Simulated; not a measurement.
## Hg: clamped-ion strain scan

Computed with DFT PBE+D3(BJ), scalar-relativistic, plane waves, PAW. Settings: plane waves to 420 eV, k-mesh 24×24×12 (Γ-centred), Gaussian smearing 0.15 eV. Spin–orbit coupling is left out, which can shift energies with elements as heavy as these. No spin polarisation. Energies are free energies at this smearing, counted from the undisturbed cell; pressure is positive in compression.

Reference structure (relaxed at this level; this form isn't the usual structure):

```
Hg
1.0
     3.34263    0.00000    0.00000
    -1.67132    2.89480    0.00000
     0.00000    0.00000    5.30596
Hg
2
Direct
  0.66667 0.33333 0.75000
  0.33333 0.66667 0.25000
```

The cell is strained by ε times the Voigt pattern (1, -1, 0, 0, 0, 0) (xx, yy, zz, yz, xz, xy; engineering shear) with fractional coordinates fixed. The cell is metallic on the mesh throughout.

Over the sampled range (-0.1500 to 0.1125), is the undisturbed cell the lowest point?

No: the energy is lower at ε = 0.1125, -1.1 in ΔE (meV/atom).

The scan:

```tsv
ε	ΔE (meV/atom)
-0.1500	34.5
-0.0750	6.0
0.0000	0.0
0.0375	-0.2
0.1125	-1.1
```

Cost: 5 runs of about 4 core-minutes in all, on Arm Neoverse V1 (shared hosts).